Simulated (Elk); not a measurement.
**Core-level binding energy of B in AgB2**

```yaml
crystal:
  lattice:
    - [3.00000, 0.00000, 0.00000]
    - [-1.50000, 2.59808, 0.00000]
    - [0.00000, 0.00000, 3.24000]
  atoms:
    - { symbol: Ag, position: [0.00000, 0.00000, 0.00000] }
    - { symbol: B, position: [0.33333, 0.66667, 0.50000] }
    - { symbol: B, position: [0.66667, 0.33333, 0.50000] }
```

The cell is entry 1509214 of the Crystallography Open Database, unrelaxed.

Computed with Elk 11.2.3 (with local patches); functional PBEsol, scalar-relativistic. Settings: a Γ-centred 10×10×8 k mesh, Fermi–Dirac smearing of 0.082 eV, R·Kmax = 7, lmax = 8, sphere radii Ag 2.24, B 1.55 bohr, no spin polarisation. Methods: all-electron APW+lo with Dirac cores.

Elk's basis wasn't converged run by run.

Part or all of an electron is taken from a core state of atom 2 (B) and put into the lowest empty bands, so the cell stays neutral. The hole repeats at 3.0 Å and is shared by both spins, which makes its energy higher than that of a spin-polarised hole, most of all for deep s shells.

```csv
hole,ground-state level below the Fermi level (eV),ΔE per electron (eV),level below the new Fermi level (eV),valence charge drawn into the sphere (e)
0.50 in 1s,171.59,181.38,191.36,0.446
1.00 in 1s,171.59,191.42,?,0.946
```

Problem. What belongs in the row "1.00 in 1s", column "level below the new Fermi level (eV)"?

Solution. 211.12.

Problem. Which two entries should agree by Slater's transition-state argument, and do they?

Solution. The level at half a hole and the energy of the whole hole: 191.36 against 191.42 eV, a difference of -0.05 eV. The whole hole costs 19.8 eV more than the depth of the ground-state level.

The p density of states in the atom's sphere (states/eV, from each run's Fermi level), which dipole absorption from the hole's shell reaches:

```tsv
E (eV)	ground state	whole hole
-1.0	0.131	0.087
-0.5	0.225	0.100
0.0	0.228	0.100
0.5	0.072	0.072
1.0	0.039	0.048
1.5	0.045	0.055
2.0	0.050	0.072
2.5	0.053	0.095
3.0	0.052	0.125
3.5	0.055	0.157
4.0	0.064	0.130
4.5	0.071	0.144
5.0	0.067	0.138
5.5	0.072	0.134
6.0	0.085	0.155
6.5	0.119	0.202
7.0	0.144	0.176
7.5	0.114	0.145
8.0	0.095	0.196
8.5	0.111	0.171
9.0	0.122	0.124
9.5	0.150	0.140
```

Time and hardware: 3 timed runs behind this (inputs of 3 atoms) took 26 to 44 s of wall time each, on one thread of Intel Xeon 6975P-C (Granite Rapids). Launch command: `OMP_NUM_THREADS=1 elk`. The hosts were shared, so the times are rough.
